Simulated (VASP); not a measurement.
A run of VASP 6.6.1 is set up as follows.

INCAR

```
PREC = Accurate ; ENCUT = 600
EDIFF = 1E-7 ; ISMEAR = 1
SIGMA = 0.1 ; LREAL = False
LASPH = True ; NELM = 80
ALGO = Normal ; ISIF = 3
LWAVE = False ; LCHARG = False
GGA = PS ; IBRION = 2
NSW = 90 ; EDIFFG = -0.005
```

File KPOINTS:

```
regular mesh
0
Gamma
  12 12 12
```

The input POSCAR:

```
CuPd                                    
1.0
    2.9628812816     -0.0000000000     -0.0000000000
   -0.0000000000      2.9628812816     -0.0000000000
    0.0000000000     -0.0000000000      2.9628812816
  Cu              Pd            
     1     1
Direct
     0.0000000000000000    0.0000000000000000    0.0000000000000000
     0.5000000000000000    0.5000000000000000    0.5000000000000000
```

Potentials or basis: VASP PAW PBE potentials, release 64 (Cu, Pd).

Command:

```console
$ cat potpaw_PBE.64/Cu/POTCAR potpaw_PBE.64/Pd/POTCAR > POTCAR
$ mpirun -np 1 vasp_std > vasp.out
```

(1) Predict the relaxed cell.

(2) Estimate the relaxed volume.

Results:

(1) a = 2.962 Å, b = 2.962 Å, c = 2.962 Å, α = 90.00°, β = 90.00°, γ = 90.00°.

(2) 13.00 Å³/atom.

Caveat: the PAW data sets were made with another functional, which shifts forces and pressure a little.

Run time: the PBEsol cell relaxation behind this (2 atoms in its input) took 20 s on one MPI rank of Intel Xeon 6975P-C (Granite Rapids). The host was shared, so the time is rough.
